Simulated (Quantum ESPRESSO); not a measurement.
A calculation with Quantum ESPRESSO 7.5 of GeI2 (native input, structure typed inline):

Contents of pw.in:

```
&CONTROL
  calculation = 'scf'
  prefix = 'pwscf'
  outdir = './tmp'
  pseudo_dir = './pseudo'
  tprnfor = .true.
  tstress = .true.
  disk_io = 'low'
/
&SYSTEM
  ibrav = 0
  nat = 3
  ntyp = 2
  ecutwfc = 55
  ecutrho = 440
  nbnd = 21
  occupations = 'smearing'
  smearing = 'fd'
  degauss = 0.00367493
/
&ELECTRONS
  conv_thr = 6d-10
  electron_maxstep = 120
  mixing_beta = 0.5
/
ATOMIC_SPECIES
I    126.9045 I.pbe-n-kjpaw_psl.0.2.UPF
Ge    72.6300 ge_pbe_v1.4.uspp.F.UPF
CELL_PARAMETERS angstrom
   4.1300000000    0.0000000000    0.0000000000
  -2.0650000000    3.5766849176    0.0000000000
   0.0000000000    0.0000000000    6.7900000000
ATOMIC_POSITIONS crystal
I      0.6666666667    0.3333333333    0.7500000000
I      0.3333333333    0.6666666667    0.2500000000
Ge     0.0000000000    0.0000000000    0.0000000000
K_POINTS automatic
8 8 4 0 0 0
```

The input pp_density.in:

```
&INPUTPP
  prefix = 'pwscf'
  outdir = './tmp'
  filplot = 'density.dat'
  plot_num = 0
/
&PLOT
  nfile = 1
  filepp(1) = 'density.dat'
  iflag = 3
  output_format = 6
  fileout = 'density.cube'
/
```

The input pp_potential.in:

```
&INPUTPP
  prefix = 'pwscf'
  outdir = './tmp'
  filplot = 'potential.dat'
  plot_num = 11
/
&PLOT
  nfile = 1
  filepp(1) = 'potential.dat'
  iflag = 3
  output_format = 6
  fileout = 'potential.cube'
/
```

Potentials or basis: SSSP 1.3 efficiency PBE.

Command:

```bash
$ OMP_NUM_THREADS=1 pw.x -in pw.in > pw.out
$ OMP_NUM_THREADS=1 pp.x -in pp_density.in > pp_density.out
$ OMP_NUM_THREADS=1 pp.x -in pp_potential.in > pp_potential.out
```

Write the same calculation in another form: ASE script, Cartesian positions.

As run:

Contents of run.py:

```python
import numpy as np
from ase.calculators.espresso import Espresso, EspressoProfile
from ase.io import read

atoms = read('GeI2.xyz')

input_data = {
    'control': {'calculation': 'scf', 'prefix': 'pwscf', 'outdir': './tmp', 'tprnfor': True, 'tstress': True, 'disk_io': 'nowf'},
    'system': {'ecutwfc': 55.0, 'ecutrho': 440.0, 'nbnd': 21, 'occupations': 'smearing', 'smearing': 'fd', 'degauss': 0.00367493},
    'electrons': {'conv_thr': 6e-10, 'electron_maxstep': 120, 'mixing_beta': 0.5},
}
pseudopotentials = {'Ge': 'ge_pbe_v1.4.uspp.F.UPF', 'I': 'I.pbe-n-kjpaw_psl.0.2.UPF'}
profile = EspressoProfile(command='pw.x', pseudo_dir='pseudo')
dft = Espresso(profile=profile, input_data=input_data, pseudopotentials=pseudopotentials, kpts=(8, 8, 4), koffset=(0, 0, 0))
atoms.calc = dft

print(f'energy {atoms.get_potential_energy():.8f} eV')
print('forces (eV/A)')
print(np.round(atoms.get_forces(), 6))
print('stress (eV/A^3, Voigt)')
print(np.round(atoms.get_stress(), 8))
print(f'Fermi level {dft.get_fermi_level():.4f} eV')
```

The input GeI2.xyz:

```xyz
3
Lattice="4.1300000000 0.0000000000 0.0000000000 -2.0650000000 3.5766849176 0.0000000000 0.0000000000 0.0000000000 6.7900000000" Properties=species:S:1:pos:R:3 pbc="T T T"
I      2.0650000002      1.1922283057      5.0925000000
I     -0.0000000002      2.3844566119      1.6975000000
Ge     0.0000000000      0.0000000000      0.0000000000
```

Potentials or basis: SSSP 1.3 efficiency PBE.

Run with:

```sh
$ OMP_NUM_THREADS=1 python run.py
```

Both were run:

|  | native input, structure typed inline | ASE script, Cartesian positions |
| --- | --- | --- |
| Pressure | 4.0 GPa | 4.0 GPa |
| Largest force | 0.467 eV/Å | 0.467 eV/Å |
| Band gap on the k mesh | 1.90 eV, indirect (least direct gap 1.94 eV) | 1.90 eV, indirect (least direct gap 1.94 eV) |

Keys that steer only the numerical path or the files written may differ.

Caveat: spin-orbit coupling is left out, which moves the levels of the heavy elements; the cell's inner coordinates are idealised or old, which leaves forces on the atoms; this functional lacks dispersion, which binds the layers, so the pressure and a relaxed spacing across them are unreliable.

Time and hardware: of two timed runs behind this (PBE single point; inputs of 3 atoms), the shorter needed 60 s of wall time and the longer 63 s, on one thread of Arm Neoverse V1. The hosts were shared, so the times are rough.
